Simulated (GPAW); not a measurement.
A run of GPAW 26.7.0 is set up as follows.

The input run.py:

```python
from ase import Atoms
from ase.eos import EquationOfState
from ase.io import Trajectory
from ase.units import GPa
from gpaw import GPAW, PW

atoms = Atoms(['Tl', 'Br'],
              cell=[[3.98, 0.0, 0.0],
                    [0.0, 3.98, 0.0],
                    [0.0, 0.0, 3.98]],
              scaled_positions=[[0.0, 0.0, 0.0],
                                [0.5, 0.5, 0.5]],
              pbc=True)

traj = Trajectory('eos.traj', 'w')
volumes, energies = [], []
for x in [0.94, 0.96, 0.98, 1.0, 1.02, 1.04, 1.06]:
    a = atoms.copy()
    a.set_cell(atoms.cell * x**(1 / 3), scale_atoms=True)
    calc = GPAW(mode=PW(600),
                xc='PBE',
                kpts={'size': (7, 7, 7), 'gamma': True},
                occupations={'name': 'fermi-dirac', 'width': 0.05},
                nbands=19,
                convergence={'density': 1e-05, 'energy': 1e-05},
                maxiter=150,
                txt=f'eos-{x:.2f}.txt')
    a.calc = calc
    energies.append(a.get_potential_energy(force_consistent=True))
    volumes.append(a.get_volume())
    p = -a.get_stress()[:3].mean() / GPa
    calc.write(f'eos-{x:.2f}.gpw')
    traj.write(a)
    print(f'{x:.2f} {volumes[-1]:10.4f} A^3 {energies[-1]:14.6f} eV {p:9.3f} GPa', flush=True)

v0, e0, B = EquationOfState(volumes, energies, eos='birchmurnaghan').fit()
print(f'V0 = {v0:.4f} A^3, E0 = {e0:.6f} eV, B0 = {B / GPa:.2f} GPa')
```

Potentials or basis: GPAW PAW data sets (gpaw-data 1.2.1), pw.

Command:

```bash
$ OMP_NUM_THREADS=1 python run.py
```

(1) Predict the bulk modulus.

(2) What does it give for the pressure derivative of the bulk modulus?

(3) Predict the equilibrium volume.

Results:

(1) 19.8 GPa.

(2) 5.1.

(3) 33.18 Å³/atom.

The PBE equation of state behind this (2 atoms in its input) took 94 s (wall time) on one thread of Arm Neoverse V1. The host was shared with other jobs.
